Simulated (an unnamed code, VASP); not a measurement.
## Cross-check of Al36N35 (V_N) between VASP and the unnamed code

One calculation is typed for both programs; each brings its own data sets. How far apart do they land? Of the first pair: The structure shown is the start of the unnamed-code relaxation below; VASP solves that cell, so the two are compared at the walk's first step.

Program: the unnamed code. Level of theory: plane waves, with VASP 6.6.1 beside it; r2SCAN. Results are calculated unless marked as measured.

**1. Starting point**

The cell holds 71 atoms: 36 Al and 35 N. Its edges and angles: a = 9.180 Å, b = 9.180 Å, c = 9.807 Å, α = 90.0°, β = 90.0°, γ = 120.0°. It derives from AlN (AlN (P6_3mc)). Nearest the centre at fractional (0.556, 0.444, 0.440): Al17 at 1.83 Å, Al30 at 1.83 Å, Al18 at 1.84 Å, Al14 at 1.85 Å, N55 at 2.98 Å, N53 at 3.01 Å, N65 at 3.03 Å, N67 at 3.03 Å. The cell carries charge −1.

Structure file:

```xyz
71
Lattice="9.1798 0.0000 0.0000 -4.5899 7.9499 0.0000 0.0000 0.0000 9.8071" Properties=species:S:1:pos:R:3 pbc="T T T"
Al    1.5037    0.8442    2.4311
Al    0.0238    1.7343    4.8699
Al    1.4975    0.9001    7.3856
Al   -0.0442    1.7627    0.0191
Al    0.0350    3.5687    2.4530
Al   -1.5424    4.4111    4.9478
Al   -0.0248    3.4900    7.3541
Al   -1.4827    4.4033    0.0056
Al   -1.4876    6.1726    2.4236
Al   -3.0202    7.0866    4.8768
Al   -1.5164    6.1611    7.3087
Al   -3.0101    7.0653    9.8069
Al    4.5716    0.8540    2.4840
Al    3.0882    1.7927    4.9316
Al    4.5539    0.8888    7.3857
Al    3.0894    1.7817    0.0336
Al    3.0779    3.5181    2.4920
Al    1.5298    4.4131    4.8498
Al    3.0847    3.5349    7.3948
Al    1.5523    4.3883    9.7686
Al    1.5715    6.1671    2.4705
Al   -0.0378    7.0987    4.9062
Al    1.5237    6.2076    7.3082
Al   -0.0362    7.0370    9.7854
Al    7.6904    0.9032    2.4692
Al    6.1597    1.7922    4.9158
Al    7.6900    0.9018    7.3747
Al    6.1426    1.7523    0.0383
Al    6.1134    3.5427    2.4966
Al    4.5481    4.4358    4.8801
Al    6.1181    3.5288    7.4012
Al    4.6175    4.3751    0.0002
Al    4.6320    6.2038    2.4304
Al    3.0415    7.1069    4.9228
Al    4.5702    6.2235    7.3737
Al    3.0248    7.0678    9.7676
N     1.5384    0.8681    4.2722
N     0.0271    1.7547    1.9076
N     1.5581    0.8923    9.1823
N     0.0408    1.7912    6.7557
N    -0.0232    3.4975    4.2930
N    -1.4902    4.3877    1.8582
N    -0.0148    3.4909    9.2007
N    -1.5660    4.4262    6.8041
N    -1.5234    6.1919    4.2702
N    -3.0878    7.0637    1.8259
N    -1.4836    6.1732    9.2382
N    -3.0674    7.1135    6.7553
N     4.6313    0.8581    4.3068
N     3.1019    1.7670    1.8402
N     4.6233    0.9193    9.2321
N     3.0517    1.7200    6.7548
N     1.4993    4.3872    1.8936
N     3.0100    3.5355    9.2231
N     1.5632    4.3817    6.7574
N     1.5179    6.1778    4.3673
N     0.0022    7.1016    1.9029
N     1.5338    6.2007    9.1759
N     0.0100    7.0265    6.7989
N     7.6697    0.8958    4.3632
N     6.0825    1.7998    1.8651
N     7.6521    0.9333    9.2220
N     6.1387    1.7204    6.7692
N     6.1349    3.5758    4.2974
N     4.6344    4.4223    1.8893
N     6.0847    3.5552    9.1946
N     4.6370    4.4087    6.7561
N     4.5685    6.2283    4.3224
N     3.1020    7.0558    1.8425
N     4.5575    6.1742    9.2596
N     3.1036    7.0452    6.7595
```

**2. The unnamed code: relaxation, r2SCAN**

The unnamed code runs on its PAW soft_1 files.

The two programs are compared at the cell with which this relaxation starts, whose forces are those of its first step.

input.yaml reads:

```yaml
crystal:
  lattice:
    - [3.05992402, 3.0e-08, 0.0]
    - [-1.52996203, 2.64997192, 0.0]
    - [0.0, 0.0, 4.90356528]
  atoms:
    - { symbol: Al, position: [0.66666667, 0.33333333, 0.49920333] }
    - { symbol: Al, position: [0.33333333, 0.66666667, 0.99920333] }
    - { symbol: "N", position: [0.66666667, 0.33333333, 0.88079667] }
    - { symbol: "N", position: [0.33333333, 0.66666667, 0.38079667] }
  supercell: [3, 3, 2]
  defects: [{ vacancy: 34 }]
total_charge: -1
basis:
  ecutwfc: 500
  xc_grid: 2
hamiltonian:
  xc: r2scan
  pseudopotentials: { kind: paw, paw: { folder: soft_1 } }
kpoints:
  mp_grid: { grid: [1, 1, 1], shift: [0.25, 0.25, 0.25] }
magnetization:
  spin_polarized: true
  initial_magnetization: 2
  spin_locking: { lock_magnetization: hard }
scf:
  occupations: { method: fixed }
  max_iter: 100
output:
  forces: true
  charged_corrections: { epsilon: [4.49, 4.49, 4.72], static_epsilon: [8.15, 8.15, 9.65] }
relax:
  f_tol: 0.02
  max_steps: 80
  random_displacement: { amplitude: 0.05, seed: 3560 }
checkpoint:
  write: "../qm1_M2.relax.run"
  compress: false
  write_wavefunctions: true
  write_every: 100000
```

Command:

```console
$ dft run input.yaml --threads 4 --pin off --max-ram 7536MiB --backend cpu --events-out ev --progress --plain --runs-dir out
```

Numbers of over 12 decimals in the logs are rounded to 6 here.

Log:

```text
Warning: This run holds its total moment fixed (magnetization.spin_locking.lock_magnetization: hard) and mixes its density by anderson or broyden (scf.mixing.algorithm, typed or taken by auto). Slabs with a fixed moment have converged under broyden above another state at the same moment, at the default mixing steps and at smaller ones, and under scf.lower_state_search: standard, light or off a state that such a mixer [...]
Engine: dft, aarch64-unknown-linux-gnu
Pseudopotentials: kind: paw
Pseudopotential: Al, paw, valence charge 3, recommended cutoff 500 eV (meta_gga), soft_1/Al.paw
Pseudopotential: N, paw, valence charge 5, recommended cutoff 500 eV (meta_gga), soft_1/N.paw
Functional definition: r2SCAN
  parameter k0 = 0.174
  parameter k1 = 0.065
  parameter a1 = 4.9479
  exchange = r2scan_x(k0 = k0, k1 = k1, a1 = a1)
  correlation = r2scan_c
Crystal: 71 atoms, lattice volume = 715.709 Å³
Basis set: ecut = 500 eV, 18143 PW (Γ), exchange–correlation on 144×144×144 points (8 copies of the dense FFT grid, shifted against one another)
Bands: 214, of which v1, the nominal top of the filled ones, is band 142 counted from 1 (141 counted from 0)
Symmetry: 1 space group operations
k-points: 1
Non-local potential: Al, projectors of the file, l = 0: 2, l = 1: 2, l = 2: 1
Non-local potential: N, projectors of the file, l = 0: 2, l = 1: 2, l = 2: 1
PAW form: soft (Blöchl's): semilocal exchange-correlation on the pseudo side does not see the compensation charge
PAW frozen core: Al, regenerated for the run's functional (the file was generated under x = pbe(κ = 0.804, μ = 0.219515), c = pbe(β = 0.066725))
PAW frozen core: N, regenerated for the run's functional (the file was generated under x = pbe(κ = 0.804, μ = 0.219515), c = pbe(β = 0.066725))
PAW one-centre angular grid: Al, 302 points (default); XC on 160 Gauss nodes
PAW one-centre angular grid: N, 302 points (default); XC on 160 Gauss nodes
Initial density: superposition of atomic densities (chi_scale 0.1, normalization cell, long waves kept (reshape's long-wave potential 0.19 eV rms))
Starting moments: Σ|m| = 2 μB on 71 of 71 sites
Initial wavefunctions: pseudopotential atomic-orbital guess
Functional: x = r2scan, c = r2scan; τ floored in thin density (d = 2e-4 eV/Å³)
SCF iter   1: F=—  HF=-33054.646404 eV  |F-HF|=—  |Δ(HF+E_count)|=         —  Δρ=6.88e-2 (↑6.77e-2 ↓6.88e-2)  dr2=1.60e2  dr2_τ=5.01e0  dr2_m=1.35e-1  M=2.000 μB ∫|m|=2.008 μB  β_m=1.20  ethr=3.10e-3  ⟨swp⟩=6.0  Hψ=1470  notcnv=0  defer=134
preconditioner: auto → Resta (q_TF=auto, 2.339 Å⁻¹)  ε∞=3.3  [insulator: Δε(μ)=0.155 eV  Ē_g=15.488 eV  n_scr=144 (ndim 8)  ℏωp=23.4 eV  f_vac=0.000  ε∞_Penn≈3.3]
spin=Collinear: Resta preconditioning applied to the charge; magnetization (m = ρ↑ − ρ↓) channel mixes plain (no charge-response kernel on spin).
SCF iter   2: F=—  HF=-33024.130809 eV  |F-HF|=—  |Δ(HF+E_count)|=    3.05e1  Δρ=3.57e-2 (↑3.57e-2 ↓3.55e-2)  dr2=4.44e1  dr2_τ=3.63e-1  dr2_m=3.88e-3  M=2.000 μB ∫|m|=2.149 μB  β_m=1.20  ethr=3.10e-3  ⟨swp⟩=3.0  Hψ=749  notcnv=0  defer=136  κ⁻¹=1.0e0(r=1)
SCF iter   3: F=—  HF=-33019.415114 eV  |F-HF|=—  |Δ(HF+E_count)|=    4.72e0  Δρ=1.77e-2 (↑1.76e-2 ↓1.77e-2)  dr2=5.77e0  dr2_τ=5.87e-2  dr2_m=1.60e-3  M=2.000 μB ∫|m|=2.216 μB  β_m=1.20  ethr=3.10e-3  ⟨swp⟩=2.5  Hψ=896  notcnv=0  defer=135  κ⁻¹=6.4e-2(r=2)
SCF iter   4: F=—  HF=-33020.007538 eV  |F-HF|=—  |Δ(HF+E_count)|=   5.92e-1  Δρ=1.17e-2 (↑1.17e-2 ↓1.17e-2)  dr2=2.00e0  dr2_τ=2.92e-2  dr2_m=6.75e-4  M=2.000 μB ∫|m|=2.187 μB  β_m=1.20  ethr=2.03e-3  ⟨swp⟩=2.0  Hψ=305  notcnv=0  defer=139  κ⁻¹=6.3e-3(r=3)
SCF iter   5: F=—  HF=-33020.186519 eV  |F-HF|=—  |Δ(HF+E_count)|=   1.79e-1  Δρ=1.42e-3 (↑1.42e-3 ↓1.27e-3)  dr2=4.58e-2  dr2_τ=7.28e-4  dr2_m=6.27e-4  M=2.000 μB ∫|m|=2.153 μB  β_m=1.20  ethr=7.03e-4  ⟨swp⟩=2.0  Hψ=386  notcnv=0  defer=137  κ⁻¹=9.4e-5(r=4)
SCF iter   6: F=—  HF=-33020.186589 eV  |F-HF|=—  |Δ(HF+E_count)|=   6.97e-5  Δρ=8.70e-4 (↑8.70e-4 ↓8.49e-4)  dr2=1.92e-2  dr2_τ=1.79e-4  dr2_m=9.64e-5  M=2.000 μB ∫|m|=2.149 μB  β_m=1.20  ethr=1.61e-5  ⟨swp⟩=2.5  Hψ=476  notcnv=0  defer=140  κ⁻¹=9.1e-5(r=5)
SCF iter   7: F=—  HF=-33020.187301 eV  |F-HF|=—  |Δ(HF+E_count)|=   7.13e-4  Δρ=3.08e-4 (↑3.08e-4 ↓2.92e-4)  dr2=2.50e-3  dr2_τ=1.76e-5  dr2_m=9.40e-5  M=2.000 μB ∫|m|=2.152 μB  β_m=1.20  ethr=6.76e-6  ⟨swp⟩=3.0  Hψ=520  notcnv=0  defer=140  κ⁻¹=1.0e-5(r=6)
[...]
k-point 0 ↓: bands = [... 138 lower, 6.9414, 7.0419, 7.7061, 12.0711, 12.2690, 12.3853, 13.4209, 13.4826, ... 68 higher]
--- Relaxed structure (21 steps of the walk, 16 accepted, 0 SCFs on fresh bases) ---
  F+E_penalty+E_count = -33022.88313367 eV   max|allowed force component| = 9.445e-3 eV/Å
  atoms:
    - { symbol: Al, position: [0.223728, 0.110755, 0.249829] }
    - { symbol: Al, position: [0.113856, 0.223695, 0.499564] }
    - { symbol: N, position: [0.217869, 0.106877, 0.439514] }
    - { symbol: N, position: [0.111909, 0.221488, 0.190984] }
    - { symbol: Al, position: [0.223200, 0.111334, 0.748518] }
    - { symbol: Al, position: [0.111823, 0.221757, 1.000435] }
    - { symbol: N, position: [0.222137, 0.110923, 0.939305] }
    - { symbol: N, position: [0.111680, 0.222367, 0.690980] }
    - { symbol: Al, position: [0.225553, 0.444021, 0.251931] }
    - { symbol: Al, position: [0.111410, 0.555796, 0.500013] }
    - { symbol: N, position: [0.225179, 0.446757, 0.441746] }
    - { symbol: N, position: [0.112933, 0.554409, 0.191901] }
    - { symbol: Al, position: [0.221934, 0.444730, 0.751174] }
    - { symbol: Al, position: [0.111680, 0.554919, 1.001142] }
    - { symbol: N, position: [0.222741, 0.444158, 0.942595] }
    - { symbol: N, position: [0.111550, 0.555486, 0.690907] }
    - { symbol: Al, position: [0.223317, 0.777450, 0.250414] }
    - { symbol: Al, position: [0.112443, 0.888350, 0.500159] }
    - { symbol: N, position: [0.222974, 0.777800, 0.440814] }
    - { symbol: N, position: [0.112672, 0.888151, 0.189359] }
    - { symbol: Al, position: [0.223120, 0.777559, 0.750087] }
    - { symbol: Al, position: [0.112028, 0.888696, 0.999202] }
    - { symbol: N, position: [0.223320, 0.777416, 0.941064] }
    - { symbol: N, position: [0.112197, 0.888466, 0.691009] }
    - { symbol: Al, position: [0.555719, 0.111599, 0.251091] }
    - { symbol: Al, position: [0.442939, 0.236303, 0.495011] }
    - { symbol: N, position: [0.553427, 0.114302, 0.442002] }
    - { symbol: N, position: [0.444217, 0.218759, 0.185793] }
    - { symbol: Al, position: [0.555992, 0.111404, 0.748331] }
    - { symbol: Al, position: [0.445647, 0.222334, 0.996633] }
    - { symbol: N, position: [0.556829, 0.110486, 0.939498] }
    - { symbol: N, position: [0.444742, 0.220705, 0.690097] }
    - { symbol: Al, position: [0.561009, 0.440176, 0.256959] }
    - { symbol: Al, position: [0.455180, 0.545987, 0.503624] }
    - { symbol: N, position: [0.448277, 0.552494, 0.192652] }
    - { symbol: Al, position: [0.555127, 0.445450, 0.743833] }
    - { symbol: Al, position: [0.446698, 0.554002, 1.000305] }
    - { symbol: N, position: [0.556604, 0.444107, 0.937121] }
    - { symbol: N, position: [0.442350, 0.558234, 0.696550] }
    - { symbol: Al, position: [0.556756, 0.775269, 0.251891] }
    - { symbol: Al, position: [0.444914, 0.889304, 0.500087] }
    - { symbol: N, position: [0.553989, 0.775849, 0.441665] }
    - { symbol: N, position: [0.446330, 0.887876, 0.191842] }
    - { symbol: Al, position: [0.555948, 0.778672, 0.751218] }
    - { symbol: Al, position: [0.445792, 0.889045, 1.001141] }
    - { symbol: N, position: [0.556573, 0.777987, 0.942634] }
    - { symbol: N, position: [0.445239, 0.889090, 0.690982] }
[...]
- { symbol: N, position: [0.888382, 0.112405, 0.441835] }
[...]
- { symbol: Al, position: [0.889180, 0.445022, 0.251048] }
    - { symbol: Al, position: [0.764026, 0.557823, 0.494725] }
    - { symbol: N, position: [0.886402, 0.447300, 0.441895] }
    - { symbol: N, position: [0.782259, 0.556633, 0.185565] }
    - { symbol: Al, position: [0.889217, 0.444694, 0.748216] }
    - { symbol: Al, position: [0.778442, 0.555087, 0.996483] }
    - { symbol: N, position: [0.890267, 0.443870, 0.939410] }
    - { symbol: N, position: [0.779772, 0.555807, 0.689983] }
    - { symbol: Al, position: [0.890032, 0.777018, 0.249815] }
    - { symbol: Al, position: [0.777004, 0.886800, 0.499519] }
    - { symbol: N, position: [0.894081, 0.783075, 0.439446] }
    - { symbol: N, position: [0.779304, 0.888840, 0.190955] }
    - { symbol: Al, position: [0.889268, 0.777389, 0.748398] }
    - { symbol: Al, position: [0.778999, 0.888881, 1.000420] }
    - { symbol: N, position: [0.889846, 0.778612, 0.939202] }
    - { symbol: N, position: [0.778246, 0.888953, 0.690954] }
```

Run time: 10 min. Hardware: 4 threads of Arm Neoverse V1, shared host; peak memory 2.5 GiB.

Reading the cycles: dr2 is the Hartree energy of the density residual (eV), the measure of convergence; HF is the Harris–Foulkes estimate of the energy, which meets the free energy F at convergence.

**3. VASP: single point, r2SCAN, start cell, pair 1**

The same cell, functional and mesh now go to VASP, with its own data sets.

Lines of VASP's logs that name or quote its potential files are left out.

INCAR reads:

```
SYSTEM = Al36N35
PREC = Accurate
ENCUT = 580
EDIFF = 1E-06
NELM = 200
ISMEAR = 0
SIGMA = 0.01
LREAL = Auto
ALGO = Normal
METAGGA = R2SCAN
LASPH = .TRUE.
NELECT = 284
NBANDS = 192
ISPIN = 2
MAGMOM = -0 -0 0 0 0 0 0 0 0 0.01 0 0 -0 0.04 0 0 0.05 0.04 0 0 0 0 0 0 0 0 0 0 -0 0.04 0 0 -0 -0 0 0 0.03 0 0 0 0.03 0 0 0 0 0 0 -0 0.01 0.04 0 0.03 0.01 -0 0.05 0.03 0 0 0 0 0 0 0 0.01 0.05 0 0.03 0.03 0 0 0
LORBIT = 11
LWAVE = .FALSE.
LCHARG = .FALSE.
ISIF = 2
ISYM = 0
NUPDOWN = 2
GGA_COMPAT = .FALSE.
LMIXTAU = .TRUE.
NCORE = 2
```

POSCAR reads:

```
Al36N35
1.0
    9.1797720529      0.0000000847      0.0000000000
   -4.5898860998      7.9499157564      0.0000000000
    0.0000000000      0.0000000000      9.8071305533
Al N
36 35
Direct
    0.2169018625      0.1061955884      0.2478881042
    0.1116685544      0.2181472161      0.4965715480
    0.2197395810      0.1132152854      0.7530855187
    0.1060444851      0.2217197069      0.0019491376
    0.2282562752      0.4488931820      0.2501229067
    0.1094109470      0.5548616018      0.5045080182
    0.2167944559      0.4389938320      0.7498697973
    0.1154165008      0.5538763083      0.0005748314
    0.2261690637      0.7764352692      0.2471272292
    0.1166973393      0.8914096963      0.4972730784
    0.2223008676      0.7749844363      0.7452475482
    0.1164577981      0.8887224980      0.9999797542
    0.5517204469      0.1074279250      0.2532889704
    0.4491626413      0.2254957181      0.5028623789
    0.5519825039      0.1118018078      0.7530983665
    0.4486011035      0.2241194771      0.0034240848
    0.5565586895      0.4425279538      0.2540971578
    0.4442061720      0.5551166953      0.4945157989
    0.5583532617      0.4446440769      0.7540276903
    0.4450938107      0.5519949012      0.9960674987
    0.5590683515      0.7757499754      0.2519119111
    0.4423478691      0.8929255580      0.5002724266
    0.5564046389      0.7808330482      0.7451908548
    0.4386433541      0.8851716394      0.9977863501
    0.8945662978      0.1136136472      0.2517726247
    0.7837249142      0.2254378522      0.5012449843
    0.8944324589      0.1134337711      0.7519728589
    0.7793556261      0.2204233337      0.0039015945
    0.8887851418      0.4456317568      0.2545655925
    0.7744283835      0.5579676654      0.4976048777
    0.8884157724      0.4438775244      0.7546760961
    0.7781717645      0.5503348800      0.0000198271
    0.8947691726      0.7803570647      0.2478246809
    0.7782987888      0.8939547477      0.5019644608
    0.8892792386      0.7828380973      0.7518721159
    0.7740270328      0.8890350729      0.9959729757
    0.2221878066      0.1091947396      0.4356199784
    0.1133115033      0.2207213314      0.1945072506
    0.2258512380      0.1122421933      0.9362837529
    0.1171064335      0.2253130781      0.6888601068
    0.2174425094      0.4399402571      0.4377404763
    0.1136196136      0.5519126397      0.1894787665
    0.2179442662      0.4391060344      0.9381625900
    0.1077861790      0.5567642635      0.6937903970
    0.2234781512      0.7788697605      0.4354216533
    0.1078943580      0.8885282822      0.1861758636
    0.2266432772      0.7765087291      0.9419924564
    0.1132500726      0.8947936316      0.6888165670
    0.5584818912      0.1079426473      0.4391450666
    0.4490447730      0.2222668788      0.1876362296
    0.5614588052      0.1156344269      0.9413623026
    0.4406128936      0.2163552439      0.6887651758
    0.4392535265      0.5518542708      0.1930844083
    0.5502549091      0.4447253357      0.9404483758
    0.4458659379      0.5511654584      0.6890314107
    0.5538992270      0.7770860903      0.4453150671
    0.4468830003      0.8932905932      0.1940332077
    0.5570736948      0.7799756806      0.9356375904
    0.4430149836      0.8838423170      0.6932635355
    0.8918388598      0.1126765304      0.4449002668
    0.7757909825      0.2263913215      0.1901792772
    0.8922801625      0.1173934357      0.9403356007
    0.7769206980      0.2164007754      0.6902304362
    0.8931991200      0.4497896624      0.4381918826
    0.7829828214      0.5562638736      0.1926447282
    0.8864366278      0.4472013332      0.9375448762
    0.7824157540      0.5545619688      0.6889004856
    0.8893871746      0.7834443931      0.4407390089
    0.7816825239      0.8875319123      0.1878726902
    0.8847905865      0.7766336291      0.9441716871
    0.7811916231      0.8861921497      0.6892389128
```

KPOINTS reads:

```
Points of the shifted mesh
1
Reciprocal
 0.2500000000  0.2500000000  0.2500000000 1
```

The projector-augmented-wave data sets are Al and N (PBE family, release 64).

Command:

```console
$ mpirun -np 8 vasp_std
```

Log:

```text
[banner, memory and clock lines left out]
running    8 mpi-ranks, on    1 nodes
[...]
|                                                                             |
|               ----> ADVICE to this user running VASP <----                  |
|                                                                             |
|     You enforced a specific xc type in the INCAR file but a different       |
|     [... a line on the potential file left out ...]
|     I HOPE YOU KNOW WHAT YOU ARE DOING!                                     |
|                                                                             |

 LDA part: xc-table for (None), standard interpolation
 POSCAR, INCAR and KPOINTS ok, starting setup
[...]
entering main loop
       N       E                     dE             d eps       ncg     rms          rms(c)
DAV:   1     0.118194276318E+04    0.11819E+04   -0.14664E+05   768   0.152E+03
DAV:   2    -0.671314581673E+03   -0.18533E+04   -0.17754E+04   952   0.307E+02
DAV:   3    -0.816604395911E+03   -0.14529E+03   -0.14394E+03   928   0.929E+01
DAV:   4    -0.818965292141E+03   -0.23609E+01   -0.23420E+01   912   0.122E+01
DAV:   5    -0.819016723070E+03   -0.51431E-01   -0.51331E-01   944   0.161E+00BRMIX: very serious problems
 the old and the new charge density differ
 old charge density:   283.00000 new  284.00000
    0.549E+01
DAV:   6    -0.688745132490E+03    0.13027E+03   -0.30190E+02   888   0.345E+01    0.245E+01
DAV:   7    -0.664285484830E+03    0.24460E+02   -0.14250E+01   872   0.106E+01    0.138E+01
DAV:   8    -0.688699749242E+03   -0.24414E+02   -0.11575E+01   824   0.102E+01    0.812E+00
DAV:   9    -0.656517377919E+03    0.32182E+02   -0.97782E+00   792   0.850E+00    0.166E+00
[...]
DAV:  23    -0.663502273231E+03   -0.10700E-04   -0.32067E-06   640   0.653E-03    0.248E-03
DAV:  24    -0.663502275172E+03   -0.19416E-05   -0.14116E-06   544   0.325E-03    0.217E-03
DAV:  25    -0.663502275074E+03    0.97647E-07   -0.38241E-07   464   0.177E-03
   1 F= -.66350228E+03 E0= -.66350228E+03  d E =-.132149E-15  mag=     2.0000
```

From OUTCAR (step 3):

```text
  FREE ENERGIE OF THE ION-ELECTRON SYSTEM (eV)
  ---------------------------------------------------
  free  energy   TOTEN  =      -663.5022750745 eV

  energy  without entropy=     -663.5022750745  energy(sigma->0) =     -663.50227507

 magnetization (x)
# of ion       s       p       d       tot
------------------------------------------
    1       -0.000  -0.000   0.000  -0.001
    2       -0.000  -0.001   0.000  -0.001
    3        0.001   0.002   0.000   0.003
    4        0.000   0.000   0.000   0.000
    5       -0.000   0.000   0.000  -0.000
    6        0.004   0.004   0.000   0.008
    7        0.000   0.001   0.000   0.001
    8        0.000   0.000   0.000   0.001
    9        0.000   0.000   0.000   0.000
   10        0.011   0.011   0.000   0.021
   11        0.000   0.000   0.000   0.001
   12        0.000   0.000   0.000   0.001
   13       -0.000   0.000   0.000   0.000
[...]
--------------------------------------------------
tot          0.250   0.422   0.000   0.672
```

The run ends at a pressure of 13.66 GPa, with forces up to 2.8 eV/Å.

[end of part 1 of 2]

[Lines on the potential files, build, host, timing and source positions are cut from VASP's logs without a mark.]

[Logs are printed without paths, hosts, clocks, repeated set-up lines and the standing remarks that a program may print on its own settings, such as how far it seeks lower states.]

[Hosts, paths, dates, database ids (printed as entryN), source tags and the programs' standing remarks are cut or masked in the printed files.]

[VASP runs that did not converge can be left out without a line of their own.]
